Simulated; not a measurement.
## BP: moving P off its site

BP, F-43m, a = 4.548 Å. The program: PBE, PAW, 420 eV, Γ-centred 10×10×10 mesh on 2 atoms, Gaussian smearing 0.05 eV; no spin polarisation.

```xyz
2
Lattice="0.0000 2.2742 2.2742 2.2742 0.0000 2.2742 2.2742 2.2742 0.0000" Properties=species:S:1:pos:R:3 pbc="T T T"
B     0.0000    0.0000    0.0000
P     3.4112    3.4112    3.4112
```

Atom 2 (P) moves by x along the unit vector (0.577, -0.577, -0.577), with its periodic images; all else is held. y is the free energy of the cell over the start, F the force along the path summed over the moved atoms.

```tsv
x (Å)	y (meV)	F (eV/Å)
-0.200	?	?
-0.150	176.3	2.11
-0.100	83.7	1.57
-0.050	22.2	0.86
0.000	0.0	0.00
0.050	24.9	-1.02
0.100	105.2	-2.22
0.150	249.6	-3.59
0.175	348.7	-4.35
0.200	467.3	-5.14
```

Task: Fit y = c2 x² + c3 x³ + c4 x⁴ to the energies of the other rows, give the force constant, and predict energy and force of the missing row.

Result: Least squares on the rows shown. y = 9411.8 x² + 10858 x³ + 2452.4 x⁴. The force constant is 2 c2 = 18.8 eV/Å² (for all images moving together, not for a lone atom). With two atoms in a cubic cell this is the optical mode at Γ without the LO field: ω = 521.5 √(2 c2/μ) = 799 cm⁻¹ for μ = 8.01 u. The force −dy/dx at the missing row is 2.54 eV/Å (computed 2.49). At x = -0.200 the fit asked for gives 293.5 meV. The run gave 292.3 meV, so the fit is 1.2 meV too high, a small miss on the scale of the series.

Cost: 10 runs of about 0.39 core-minutes in all, on Arm Neoverse V2 (shared hosts).